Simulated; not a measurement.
Zn: a jump of Hg

Method: DFT PBE, scalar-relativistic, plane waves, PAW. (420 eV cutoff, 4×4×4 k-mesh, shifted by half a step, Gaussian smearing of 0.10 eV, no spin polarisation)

In a supercell of 18 host sites, Hg trades places with a neighbouring Zn vacancy, moving 2.29 Å between the relaxed ends. Climbing-image nudged elastic band at fixed cell with images 0 (start) to 6 (end), the path measured over all atoms, converged to 0.05 eV/Å; the order of the saddle wasn't checked, and the small cell leaves errors of about a tenth of an eV.

Spin-orbit coupling is left out, which matters for the bands and energies of heavy elements.

Start:

```xyz
17
Lattice="0.0000 4.5593 -5.1119 3.9485 -2.2796 -5.1119 -3.9485 -2.2796 -5.1119" Properties=species:S:1:pos:R:3 pbc="T T T"
Hg   -1.4276   -0.6241   -3.8859
Zn    1.2892   -0.7571   -4.0937
Zn    0.0448    1.4445   -8.8959
Zn    0.0197    1.5711   -3.7719
Zn   -0.1116   -3.0526   -8.9216
Zn    2.5895    1.4970   -8.8733
Zn   -1.2732   -0.7762   -8.9809
Zn   -2.6530    1.5216   -8.8378
Zn    0.0154    3.0301   -6.1469
Zn    2.6452   -1.5191   -6.4349
Zn   -1.2923    0.7740  -11.3634
Zn    1.3323    0.7481   -6.5781
Zn   -2.6198   -1.5540   -6.4884
Zn    1.3316    0.7373  -11.2386
Zn    0.0349   -1.5262  -11.3814
Zn    0.0547   -1.5271   -6.6813
Zn   -1.2960    0.7726   -6.5013
```

Atom 1 jumps to (-2.573, 1.356, -3.882) Å.

(1) Give the energy along the band and the structure at its top.

## Answers

(1)
```csv
image,path (Å),E − E(0) (eV),Hg x (Å),Hg y (Å),Hg z (Å),force on Hg (eV/Å)
0,0.00,0.000,-1.428,-0.624,-3.886,0.00
1,0.64,0.036,-1.532,-0.464,-3.866,0.07
2,1.27,0.119,-1.753,-0.125,-3.870,0.12
3,1.91,0.174,-2.042,0.338,-3.881,0.00
4,2.54,0.119,-2.298,0.820,-3.867,0.12
5,3.18,0.036,-2.479,1.182,-3.861,0.07
6,3.81,0.000,-2.573,1.356,-3.882,0.00
```

Barrier 0.17 eV. Image 3:
```xyz
17
Lattice="0.0000 4.5593 -5.1119 3.9485 -2.2796 -5.1119 -3.9485 -2.2796 -5.1119" Properties=species:S:1:pos:R:3 pbc="T T T"
Hg   -2.0416    0.3384   -3.8812
Zn    1.1301   -0.7234   -3.8917
Zn    0.0187    1.5313   -8.8805
Zn    0.2578    1.6681   -4.2282
Zn   -0.3223   -3.2254   -8.3705
Zn    2.5712    1.3398   -9.0039
Zn   -1.0870   -0.8540   -8.9477
Zn   -2.6003    1.7634   -8.9445
Zn   -0.0216    3.0962   -6.6134
Zn    2.7083   -1.4756   -6.0215
Zn   -1.3401    0.7473  -11.0490
Zn    1.3539    0.7122   -6.6181
Zn   -2.6307   -1.5167   -6.6563
Zn    1.3308    0.7508  -11.3589
Zn    0.0030   -1.5189  -11.7602
Zn   -0.0022   -1.5019   -6.2435
Zn   -1.3022    0.7682   -6.6062
```

Cost: 1 run of about 74 core-minutes, on Intel Xeon 6975P-C (Granite Rapids) (shared hosts).